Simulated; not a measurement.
Runs of the program on GeSe. It takes space group Fm-3m (No. 225, cubic). The conventional cell has a = 5.617 Å, b = 5.617 Å, c = 5.617 Å, α = 90.00°, β = 90.00°, γ = 90.00°. Se (site symmetry m-3m) is surrounded by 6 Ge at 2.81 Å. Around Ge (site symmetry m-3m) lie 6 Se at 2.81 Å. Measurements of this composition are mostly on another form, of space group No. 62.

| task | level | potentials or basis | spin | cell | k mesh | cutoff (eV) | smearing | basis error allowed | mesh quality | gap on the mesh (eV) | pressure (GPa) |
| --- | --- | --- | --- | --- | --- | --- | --- | --- | --- | --- | --- |
| band structure | PBE-LYP | all-electron LAPW, scalar-relativistic | off | cell strained at random at fixed volume | 8 × 8 × 8 | 244 | tetrahedron | 0.0005 eV/atom | not flagged | - | 6.9 |
| band structure | r2SCAN+D4 | all-electron PAW datasets made for the crystal | collinear, ferromagnetic start | as given | 8 × 8 × 8 | 260 | cold 0.1 eV | - | not flagged | - | (b) |
| single point | PBE | all-electron LAPW, scalar-relativistic | off | atoms moved at random, drawn with an rms of 0.05 Å | 8 × 8 × 8 | 236 | fermi-dirac 0.05 eV | 0.001 eV/atom | not flagged | 0.17 | 1.8 |
| single point | PBE | all-electron LAPW, scalar-relativistic | off | as given | 8 × 8 × 8 | 212 | fermi-dirac 0.05 eV | 0.001 eV/atom | not flagged | (a) | 1.5 |
| atomic charges | RPBE+D4 | all-electron LAPW, relativistic spinors | SOC, no magnetisation | volume scaled by 0.92 | 6 × 6 × 6 | 229 | fermi-dirac 0.01 eV | 0.001 eV/atom | not flagged | 0.42 | 3.1 |
| single point | PBE | all-electron LAPW, scalar-relativistic | off | as given | 4 × 4 × 4 | 194 | fermi-dirac 0.03 eV | 0.002 eV/atom | coarse | 0.13 | 0.4 |

Fill in the values left out.

(a) 0.14; (b) -0.5.

Caveats: some runs use coarse meshes; with tetrahedron occupations forces and stress needn't match the slope of the energy (some runs); pairwise dispersion overbinds metals, which lowers pressure and volume (some runs); the starting moments weren't kept (some runs).

A k mesh can miss the band edges, and rows without SOC leave out spin-orbit coupling on Ge, Se.

The runs don't all hold the same shells in valence.

Time and hardware: 6 timed runs behind this (inputs of 2 atoms) took 3.2 to 78 s of wall time each (median 42 s), on one thread of Intel Xeon Platinum 8259CL (Skylake/Cascade Lake) or Intel Xeon Platinum 8488C (Sapphire Rapids). For example: PBE single point (3 runs), 3.2 to 39 s each; r2SCAN+D4 band structure, 52 s; PBE-LYP band structure, 78 s. Launch command: `dft run input.yaml --threads 1 --pin off --max-ram 2560MiB --backend cpu --events-out ev --progress --plain --runs-dir out`. Each time covers all that its run computed. The hosts were shared, and the program was a development build.
